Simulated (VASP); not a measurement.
**CaH₂O₂ in VASP 6.6.1, single-point calculation**

INCAR

```
LCHARG = .FALSE.
PREC = Accurate
NBANDS = 20
IBRION = -1
GGA = PE
NSW = 0
ISMEAR = -1
LASPH = .TRUE.
NELMDL = -8
NELM = 120
LREAL = .FALSE.
LWAVE = .FALSE.
ISIF = 2
SIGMA = 0.02
EDIFF = 1E-7
ENCUT = 520
```

KPOINTS

```
KPOINTS created by Atomic Simulation Environment
0
Gamma
15 15 8
0 0 0
```

POSCAR

```
Ca H  O
 1.0000000000000000
     3.4898897992988593    0.0000000000288676    0.0000000000000000
    -1.7449448996744295    3.0223332225865542    0.0000000000000000
     0.0000000000000000    0.0000000000000000    4.6590670268999999
 Ca  H   O
   1   2   2
Cartesian
  0.0000000000000000 -0.0000000000000000  0.0000000000000000
 -0.0000000000166666  2.0148888150673252  2.5368301671418978
  1.7449448996410963  1.0074444075480962  2.1222368597581016
 -0.0000000000166666  2.0148888150673252  3.4997922189901058
  1.7449448996410963  1.0074444075480962  1.1592748079098929
```

The recommended PBE PAW datasets give the neutral cell 24 valence electrons.

Command

```
mpirun -np 1 vasp_std
```

OSZICAR

```
N       E                     dE             d eps       ncg     rms          rms(c)
DAV:   1     0.188869884110E+03    0.18887E+03   -0.12855E+04  7680   0.118E+03
DAV:   2    -0.207124462892E+02   -0.20958E+03   -0.20219E+03  9396   0.313E+02
DAV:   3    -0.312969385274E+02   -0.10584E+02   -0.10536E+02  9176   0.741E+01
DAV:   4    -0.316721670864E+02   -0.37523E+00   -0.37467E+00 12428   0.108E+01
DAV:   5    -0.316755913838E+02   -0.34243E-02   -0.34241E-02  9060   0.109E+00
DAV:   6    -0.316756682013E+02   -0.76817E-04   -0.76816E-04 11256   0.982E-02
DAV:   7    -0.316756685892E+02   -0.38797E-06   -0.38795E-06  9244   0.983E-03
DAV:   8    -0.316756685980E+02   -0.87527E-08   -0.87401E-08  8608   0.108E-03    0.118E+01
DAV:   9    -0.279932513735E+02    0.36824E+01   -0.15268E+01  8344   0.248E+01    0.423E+00
DAV:  10    -0.279470533542E+02    0.46198E-01   -0.65126E-01  9012   0.668E+00    0.264E+00
DAV:  11    -0.279318570983E+02    0.15196E-01   -0.16020E-01  9872   0.386E+00    0.482E-01
DAV:  12    -0.279297133113E+02    0.21438E-02   -0.28731E-02  9040   0.153E+00    0.141E-01
DAV:  13    -0.279310549011E+02   -0.13416E-02   -0.29854E-03  8652   0.406E-01    0.457E-02
DAV:  14    -0.279313380233E+02   -0.28312E-03   -0.34208E-04  8676   0.130E-01    0.273E-02
DAV:  15    -0.279313808224E+02   -0.42799E-04   -0.74128E-05  8852   0.528E-02    0.674E-03
DAV:  16    -0.279313821506E+02   -0.13282E-05   -0.42541E-06  9920   0.156E-02    0.178E-03
DAV:  17    -0.279313823884E+02   -0.23782E-06   -0.10081E-06  8536   0.703E-03    0.877E-04
DAV:  18    -0.279313824159E+02   -0.27437E-07   -0.87333E-08  8276   0.242E-03
   1 F= -.27931382E+02 E0= -.27931382E+02  d E =-.221610E-11
```

From OUTCAR

```
k-points           NKPTS =    192   k-points in BZ     NKDIM =    192   number of bands    NBANDS=     20

   NELECT =      24.0000    total number of electrons

   dimension x,y,z NGX =    28 NGY =   28 NGZ =   36
   dimension x,y,z NGXF=    56 NGYF=   56 NGZF=   72

  energy-cutoff  :      520.00
  volume of cell :       49.14
      direct lattice vectors                 reciprocal lattice vectors
     3.489889799  0.000000000  0.000000000     0.286541999  0.165435100  0.000000000
    -1.744944900  3.022333223  0.000000000    -0.000000000  0.330870201  0.000000000
     0.000000000  0.000000000  4.659067027     0.000000000  0.000000000  0.214635247

 k-points in reciprocal lattice and weights: KPOINTS created by Atomic Simulation Env
   0.00000000  0.00000000  0.00000000       0.001
   0.06666667  0.00000000  0.00000000       0.003
   0.13333333  0.00000000  0.00000000       0.003
   0.20000000  0.00000000  0.00000000       0.003
   0.26666667  0.00000000  0.00000000       0.003
   0.33333333  0.00000000  0.00000000       0.003
   0.40000000  0.00000000  0.00000000       0.003
   0.46666667  0.00000000  0.00000000       0.003
   ...

 E-fermi :   0.7366

 k-point     1 :       0.0000    0.0000    0.0000
  band No.  band energies     occupation
      1     -36.6155      2.00000
      2     -18.3155      2.00000
      3     -17.5076      2.00000
      4     -17.5076      2.00000
      5     -17.3751      2.00000
      6     -15.7281      2.00000
      7      -5.3870      2.00000
      8      -3.1480      2.00000
      9      -0.9619      2.00000
     10      -0.9619      2.00000
     11       0.3091      2.00000
     12       0.3091      2.00000
     13       4.9826      0.00000
     14       7.8593      0.00000
     15       8.4187      0.00000
     16       8.4187      0.00000
     17       8.6674      0.00000
     18      10.2052      0.00000
     19      10.2052      0.00000
     20      14.4587      0.00000

 k-point     2 :       0.0667    0.0000    0.0000
  band No.  band energies     occupation
      1     -36.6131      2.00000
      2     -18.2983      2.00000
      3     -17.7075      2.00000
      4     -17.5122      2.00000
      5     -17.1744      2.00000
      6     -15.7554      2.00000
      7      -5.3463      2.00000
      8      -3.1831      2.00000
      9      -0.9538      2.00000
     10      -0.9484      2.00000
     11       0.1810      2.00000
     12       0.2849      2.00000
     13       5.1383      0.00000
     14       7.8410      0.00000
     15       8.0046      0.00000
     16       8.4658      0.00000
     17       9.1525      0.00000
     18      10.2270      0.00000
     19      10.2830      0.00000
     20      14.4630      0.00000

 k-point     3 :       0.1333    0.0000    0.0000
  band No.  band energies     occupation
      1     -36.6062      2.00000
      2     -18.2510      2.00000
      3     -17.9467      2.00000
      4     -17.5252      2.00000
      5     -16.9322      2.00000
      6     -15.8331      2.00000
      7      -5.2305      2.00000
      8      -3.2820      2.00000
      9      -0.9367      2.00000
     10      -0.9096      2.00000
     11      -0.1410      2.00000
     12       0.2166      2.00000
     13       5.5434      0.00000
     14       7.5371      0.00000
     15       7.8685      0.00000
     16       8.6019      0.00000
     17       9.6763      0.00000
     18      10.2918      0.00000
     19      10.5715      0.00000
     20      14.4619      0.00000

 ...

  Total        2.2685040      2.2685040      2.6223625      0.0000000      0.0000000      0.0000000
  in kB       73.9600346     73.9600346     85.4968852      0.0000000      0.0000000      0.0000000
  external PRESSURE =      77.8056515 kB  Pullay stress =       0.0000000 kB

 POSITION                                       TOTAL-FORCE (eV/Angst)
 -----------------------------------------------------------------------------------
      0.00000      0.00000      0.00000         0.000000     -0.000000      0.000000
     -0.00000      2.01489      2.53683         0.000000      0.000000     -0.492952
      1.74494      1.00744      2.12224         0.000000     -0.000000      0.492952
     -0.00000      2.01489      3.49979        -0.000000      0.000000      0.394042
      1.74494      1.00744      1.15927         0.000000     -0.000000     -0.394042
 -----------------------------------------------------------------------------------
    total drift:                               -0.000000     -0.000000     -0.000000

  FREE ENERGIE OF THE ION-ELECTRON SYSTEM (eV)
  ---------------------------------------------------
  free  energy   TOTEN  =       -27.9313824159 eV

  energy  without entropy=      -27.9313824159  energy(sigma->0) =      -27.93138242
```

It converged. Results: gap between bands v and c on the k mesh 4.67 eV; least direct gap on the k mesh 4.67 eV; pressure 7.8 GPa; largest force 0.49 eV/Å. Band v is the last that the valence electrons fill when counted band by band, and c is the next.

On sound settings PBE gives a gap of 4.67 eV on its mesh and a pressure of 7.8 GPa for the intended cell.

The run took about 2.9 min on one core of a shared host (Intel Xeon Platinum 8488C) and held 0.32 GiB at most.
